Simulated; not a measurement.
**What is wrong with this input? (Al2Ru)**

Intended: Al2Ru, PBE, plane waves and PAW. The input:

```yaml
crystal:
  lattice:
    - [0.0, 3.9898374997, 4.3915250777]
    - [2.3524746913, 0.0, 4.3915250777]
    - [2.3524746913, 3.9898374997, 0.0]
  atoms:
    - { symbol: Al, position: [0.07906103, 0.42093897, 0.07906103] }
    - { symbol: Al, position: [0.42093897, 0.07906103, 0.42093897] }
    - { symbol: Al, position: [0.17093897, 0.82906103, 0.17093897] }
    - { symbol: Al, position: [0.82906103, 0.17093897, 0.82906103] }
    - { symbol: Ru, position: [0.75, 0.75, 0.75] }
    - { symbol: Ru, position: [0.5, 0.5, 0.5] }
basis:
  ecutwfc: 90
kpoints:
  mp_grid: { grid: [10, 10, 10] }
hamiltonian:
  xc: pbe
scf:
  occupations: { method: gaussian, width: 0.01 }
  max_iter: 52
output:
  forces: true
  stress: true
  eigenvalues: true
```

Command:

```bash
dft run input.yaml --threads 1 --pin off --max-ram 2560MiB --backend cpu --events-out ev --progress --plain --runs-dir out
```

From the log (HF is the Harris–Foulkes energy, dr2 the density residual in eV):

```text
Warning: basis.ecutwfc = 90 eV is below the records' recommended 420 eV, and the density's cutoff is lower with it unless basis.ecutrho_ratio is high enough to keep the records' density cutoff: compare with a run at a higher cutoff
Pseudopotential: Al, paw, valence charge 3, recommended cutoff 420 eV (normal)
Pseudopotential: Ru, paw, valence charge 16, recommended cutoff 420 eV (normal)
Crystal: 6 atoms, lattice volume = 82.438 Å³
Basis set: ecut = 90 eV, 163 PW (Γ), exchange–correlation on 40×32×30 points (8 copies of the dense FFT grid, shifted against one another)
Bands: 28, of which v1, the nominal top of the filled ones, is band 22 counted from 1 (21 counted from 0)
Symmetry: 8 space group operations
Space group: Fddd (ITA 70), of the structure as read, at distance tolerance 4.4e-5 Å
k-points: 171 of 1000
Initial density: superposition of atomic densities, corrected by the library's trained network
SCF iter   1: HF=-13636.330373 eV  Δρ=6.44e-1  dr2=4.07e2
SCF iter   2: HF=-13493.200976 eV  Δρ=4.07e-1  dr2=1.42e2
SCF iter   3: HF=-13410.369094 eV  Δρ=6.49e-2  dr2=3.14e0
SCF iter   4: HF=-13409.796384 eV  Δρ=1.01e-2  dr2=6.31e-2
   ...
SCF iter   7: HF=-13409.769161 eV  Δρ=5.41e-5  dr2=1.21e-6
SCF iter   8: HF=-13409.768332 eV  Δρ=2.63e-5  dr2=5.83e-7
SCF iter   9: F=-13409.768332 eV  HF=-13409.768332 eV  Δρ=8.45e-6  dr2=4.39e-8
Error: refused after 9 iterations: one_centre_occupation = 2.41e0 (threshold 2.00e0); read on the Ru atom at site 5 (counted from 0), in its partial waves of l = 1. The loop had accepted its state. The figure is how many electrons the atom's PAW partial-wave expansion lays in one spin orbital inside its sphere …
```

**Question.** Name the fault and the cure.

**Answer.** The fault is a cutoff far under the potentials' need. The plane waves can't represent the pseudo-wavefunctions. The cure is the recommended cutoff.

The change to the input (which also takes the iteration limit of the reference run):

```diff
 basis:
-  ecutwfc: 90
+  ecutwfc: 420
 scf:
-  max_iter: 52
```

Result of the mended run: a gap on the mesh of 0.09 eV, a largest force of 0.028 eV/Å.

The mended run took 27 s on 1 thread of Intel(R) Xeon(R) Platinum 8259CL CPU @ 2.50GHz (Skylake/Cascade Lake), with other jobs on the host, peak memory 0.61 GiB.